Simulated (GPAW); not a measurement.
# AlAs in GPAW: the effect of functional

AlAs:

```
CELL_PARAMETERS angstrom
0.00000 2.83040 2.83040
2.83040 0.00000 2.83040
2.83040 2.83040 0.00000
ATOMIC_POSITIONS crystal
As 0.75000 0.75000 0.75000
Al 0.00000 0.00000 0.00000
```

Alike in all runs:

* Program: GPAW 26.7.0
* Task: dielectric tensor
* Cutoff: 400 eV
* Basis: pw
* k mesh: 7 × 7 × 7
* Occupations: fermi-dirac, width 0.001 eV
* Spin: no spin polarisation

```tsv
functional	potentials or basis	dielectric constant (mean)
RPBE	the program's PAW data sets (release 1.2.1) made for this functional	?
GLLB-SC	the program's PAW data sets (release 1.2.1) made for this functional	7.43
LDA	the program's PAW data sets (release 1.2.1) made for this functional	8.89
AM05	PAW data sets generated in the run's folder for this functional	8.61
PBEsol	PAW data sets generated in the run's folder for this functional	8.78
PBE	GPAW PAW data sets (gpaw-data 1.2.1)	8.51
```

Question: What does the run with functional RPBE give?

Answer: Dielectric constant 8.24 mean.

Caveats: the long-wavelength limit can be off by a per cent or two; a model potential gives levels but no total energy (some runs); response on these states lacks terms of the Hamiltonian (some runs).

Time and hardware: 6 timed runs behind this (inputs of 2 atoms) took 99 s to 1.9 min of wall time each (median 1.7 min), on one thread of Arm Neoverse V1. The hosts were shared with other jobs, which can slow a run.
